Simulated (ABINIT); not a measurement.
YbS:

```
Yb S
1.0
     0.00000    2.83850    2.83850
     2.83850    0.00000    2.83850
     2.83850    2.83850    0.00000
Yb S
1 1
Direct
  0.50000 0.50000 0.50000
  0.00000 0.00000 0.00000
```

| Quantity | Value |
| --- | --- |
| Program | ABINIT 10.8.3 (patched build) |
| Task | single point |
| Functional | PBEsol |
| Potentials or basis | JTH PAW PBE v2.0 |
| Cutoff | 544 eV |
| k mesh | 8 × 8 × 8 |
| Occupations | fermi-dirac, width 0.05 eV |
| Spin | collinear spin, ferromagnetic start |
| Starting moments | [1.0, 0.0] μB |

On this cell: pressure -5.9 GPa; largest force zero by symmetry; net moment 0.00 μB per cell; band gap on the k mesh none (metal or under the smearing width).

The same run follows on a disturbed copy (atoms moved at random, drawn with an rms of 0.05 Å):

```
Yb S
1.0
     0.00000    2.83850    2.83850
     2.83850    0.00000    2.83850
     2.83850    2.83850    0.00000
Yb S
1 1
Direct
  0.50262 0.50405 0.49164
  0.01442 0.99227 0.99417
```

Task: What changes?

Result: The energy (extrapolated to zero smearing) moves by +2.2 meV/atom; pressure -5.8 GPa; largest force 0.183 eV/Å; net moment 0.00 μB per cell; band gap on the k mesh none (metal or under the smearing width).

Forces on the atoms (eV/Å):
```
Yb  -0.098  0.155  0.000
S    0.098 -0.155  0.000
```

Stress tensor (GPa, compression positive):
```
-5.81  0.01  0.00
 0.01 -5.73 -0.01
 0.00 -0.01 -5.88
```

Caveats: small starting moments can end in a higher magnetic state in this program; the PAW data sets were made with another functional, which shifts forces and pressure a little; spin-orbit coupling is left out, which moves the levels of the heavy elements; without U or exact exchange the f levels are misplaced, which can close gaps and shift moments and volumes.

Run times: of two timed runs behind this (PBEsol single point; inputs of 2 atoms), the shorter took 35 s of wall time and the longer 9.6 min, on 4 MPI ranks of AMD EPYC 9R45 (Zen 5) or Arm Neoverse V2. Launch command: `mpirun --bind-to none -np 4 abinit run.abi > log 2>&1`. The hosts were shared with other jobs, which can slow a run.
